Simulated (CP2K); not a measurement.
Runs of CP2K 2026.2 on TaN. Symmetry: Fm-3m, No. 225, cubic system. Conventional cell: a = 4.423 Å, b = 4.423 Å, c = 4.423 Å, α = 90.00°, β = 90.00°, γ = 90.00°. Ta (site symmetry m-3m) is surrounded by 6 N at 2.21 Å. N (site symmetry m-3m) is surrounded by 6 Ta at 2.21 Å. The cell comes from a database or a generator and needn't be the stable form of this composition.

| level | potentials or basis | smearing | EPS_DEFAULT | NGRIDS | points a segment of the path (NPOINTS) | bands added on the path | CUTOFF of the grids | gap on the mesh (eV) | pressure (GPa) |
| --- | --- | --- | --- | --- | --- | --- | --- | --- | --- |
| TB-mBJ | POTENTIAL_UZH Ta GTH-PBE-q13, N GTH-PBE-q5; TZVP-MOLOPT-PBE-GTH basis | fermi-dirac 0.01 eV | 1.0E-9 | 4 | 10 | 6 | 675 Ry | none | - |
| LDA | GTH_POTENTIALS Ta GTH-PADE-q13, N GTH-PADE-q5; TZVP-MOLOPT-PBE-GTH basis | fermi-dirac 0.0259 eV | 1.0E-10 | 4 | 6 | 6 | 450 Ry | none | -119.4 |
| r2SCAN | POTENTIAL_UZH Ta GTH-SCAN-q13, N GTH-SCAN-q5; TZVP-MOLOPT-SCAN-GTH basis | fermi-dirac 0.0259 eV | 1.0E-9 | 5 | 8 | 4 | 675 Ry | none | (a) |
| PBEsol | POTENTIAL_UZH Ta GTH-PBE-q13, N GTH-PBE-q5; TZVP-MOLOPT-PBE-GTH basis | fermi-dirac 0.1 eV | 1.0E-10 | 5 | 8 | 2 | 450 Ry | none | -13.1 |

Alike in all rows: task band structure; no spin polarisation; cell as given; k mesh 10 × 10 × 10.

Problem. Estimate the missing entries.

Solution. (a) -11.9.

Caveats: spin-orbit coupling is left out, which moves the levels of the heavy elements; the basis of atomic orbitals isn't converged, which shifts pressures, moduli and gaps; the potentials were made for another functional, which shifts forces and pressure (some runs); this is a model potential without an energy functional, so only levels have meaning (some runs); the pressure on the cell as given is tens of GPa (some runs).

A k mesh can miss the band edges, and the runs leave out spin-orbit coupling on Ta.

A gap of «none» marks a metal or a gap under the smearing width.

Runs at the PBE level aren't shown here.

Wall times with 2 atoms in the input: LDA band structure, 75 s; PBEsol band structure, 81 s; r2SCAN band structure, 2 min; TB-mBJ band structure, 6.3 min. They ran on 2 threads of Arm Neoverse V1. Launch command: `OMP_NUM_THREADS=2 cp2k.psmp -i tan_bands.inp -o tan_bands.out`. Each time covers all that its run computed. The hosts were shared, so the times are rough.
